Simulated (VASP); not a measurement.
LaS:

```
CELL_PARAMETERS angstrom
0.00000 2.92700 2.92700
2.92700 0.00000 2.92700
2.92700 2.92700 0.00000
ATOMIC_POSITIONS crystal
La 0.00000 0.00000 0.00000
S 0.50000 0.50000 0.50000
```

```yaml
Program: VASP 6.6.1
Task: relaxation of cell and atoms
Functional: RPBE
Potentials_or_basis: VASP PAW PBE potentials, release 64 (La, S)
Cutoff: 600 eV
k_mesh: 12 × 12 × 12
Occupations: methfessel-paxton, width 0.1 eV
Spin: no spin polarisation
```

At the start: pressure 2.8 GPa; volume 25.08 Å³/atom.

Q: How do energy, volume and symmetry change on relaxing?

A: Over 3 steps the energy falls by 7.8 meV/atom and the volume is 25.99 Å³/atom (+3.6 %); space group Fm-3m (No. 225, to 0.05 Å).

The path:
| step | energy change (eV) | largest force (eV/Å) | pressure (GPa) | volume (Å³) |
| --- | --- | --- | --- | --- |
| 1 | 0.0000 | 0.0000 | 2.84 | 50.15 |
| 2 | -0.0061 | 0.0000 | -1.99 | 53.45 |
| 3 | -0.0155 | 0.0000 | -0.01 | 51.97 |

Final structure:
```xyz
2
Lattice="0.0000 2.9619 2.9619 2.9619 0.0000 2.9619 2.9619 2.9619 0.0000" Properties=species:S:1:pos:R:3 pbc="T T T"
La    0.0000    0.0000    0.0000
S     2.9619    2.9619    2.9619
```

Caveat: the PAW data sets were made with another functional, which shifts forces and pressure a little.

The RPBE cell relaxation behind this (2 atoms in its input) took 95 s on one MPI rank of Intel Xeon Platinum 8488C (Sapphire Rapids). Command: `mpirun -np 1 vasp_std > vasp.out`. The host was shared with other jobs, which can slow a run.
